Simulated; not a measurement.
**Ge under changes of volume**

One of the cells (19.416 Å³/atom); the others are scaled copies at fixed shape and fractional positions:

```
CELL_PARAMETERS angstrom
0.00000 2.88574 5.11566
2.63050 0.00000 5.11566
2.63050 2.88574 0.00000
ATOMIC_POSITIONS crystal
Ge 0.72649 0.27351 0.72649
Ge 0.27351 0.72649 0.27351
Ge 0.21813 0.21813 0.78187
Ge 0.78187 0.78187 0.21813
```

This isn't the form of Ge at room conditions, which is diamond.

* Program: an electronic-structure code
* Functional: r2SCAN
* Potentials or basis: all-electron LAPW, scalar-relativistic
* Cutoff: 246 eV (chosen from the basis error)
* Basis error allowed: 0.002 eV/atom
* k mesh: 7 × 7 × 7
* Occupations: fermi-dirac, width 0.05 eV
* Spin: no spin polarisation

| volume (Å³/atom) | energy over the lowest point (meV/atom) | pressure (GPa) | largest force (eV/Å) |
| --- | --- | --- | --- |
| 18.251 | 3.08 | 2.2 | 0.008 |
| 18.640 | 0.00 | 0.4 | 0.016 |
| 19.028 | 0.92 | -1.1 | 0.035 |
| 19.416 | 5.35 | -2.5 | 0.051 |
| 19.805 | ? | ? | ? |
| 20.193 | 23.11 | -4.8 | 0.078 |
| 20.581 | 35.84 | -5.7 | 0.090 |

**Question.** What does the run at 19.805 Å³/atom give?

**Answer.** Energy over the lowest point 12.86 meV/atom; pressure -3.7 GPa; largest force 0.065 eV/Å.

Worked out: A Birch-Murnaghan fit of order 3 (a polynomial in V^(-2/3)) to the other rows has its minimum at 18.74 Å³/atom with B0 = V·E''(V) = 76 GPa and B' = 4.8 at fixed shape and positions, which overstates the stiffness. It gives 12.86 meV/atom at 19.805 Å³/atom, against the run's 12.86, and -dE/dV = -3.7 GPa, against -3.7.

Energies are extrapolated to zero smearing.

Timing: 7 timed runs behind this (r2SCAN single point; inputs of 4 atoms) took 25 to 26 s of wall time each (median 25 s), on 2 threads of Arm Neoverse V2. Launch command: `dft run input.yaml --threads 2 --pin off --max-ram 8192MiB --backend cpu --events-out ev --progress --plain --runs-dir out`. The hosts were shared, so the times are rough. The program was a development build.
